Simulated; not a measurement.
ZrGeSe, a database entry at a rescaled volume

```
CELL_PARAMETERS angstrom
3.69150 0.00000 0.00000
0.00000 3.69150 0.00000
0.00000 0.00000 8.24334
ATOMIC_POSITIONS crystal
Ge 0.00000 0.00000 0.00000
Ge 0.50000 0.50000 0.00000
Zr 0.00000 0.50000 0.26800
Zr 0.50000 0.00000 0.73200
Se 0.00000 0.50000 0.61800
Se 0.50000 0.00000 0.38200
```

Method: PBE, no spin polarisation; PAW, plane waves to 420 eV, 7×7×3 Γ-centred mesh, gaussian occupations (width 0.0188 eV), atoms fixed.

Q: Which element gives electrons and which takes them?

A: Bader charges in e: Zr +1.59, Ge -0.56, Se -1.04. In the mean Zr gives up most and Se takes most.

Q: Is it stable against the elements?

A: -1.04 eV an atom against the elements' usual phases (free molecules for gases, crystals otherwise, with no correction for O₂ or N₂), so it is bound against them; other compounds may still compete. Relaxing would lower it.

Q: Which atom feels the largest force, and which way?

A: The largest is on Zr3 (and as large on other atoms): 0.46 eV/Å, components (0.00, 0.00, -0.46). It makes 110° with the line to a nearest neighbour, Se6 at 2.77 Å.

Q: Metal or insulator?

A: It is a metal, with about 0.53 states/eV a cell as the mean within 0.25 eV of the Fermi level, mostly Zr d (70 %).

Q: Describe some of the short contacts.

A: Ge–Ge at 2.61 Å: least valence density 0.35 e/Å³ and ELF 0.54 there. Zr–Se at 2.77 Å: least valence density 0.31 e/Å³ and ELF 0.28 there. Ge–Zr at 2.88 Å: least valence density 0.27 e/Å³ and ELF 0.32 there. Both are smooth PAW fields, read partly inside the augmentation spheres.

Origin: a database entry at a rescaled volume.

Timing: the run behind this (6 atoms in its input) took 56 s of wall time on one thread (processor not recorded). The program was a development build.
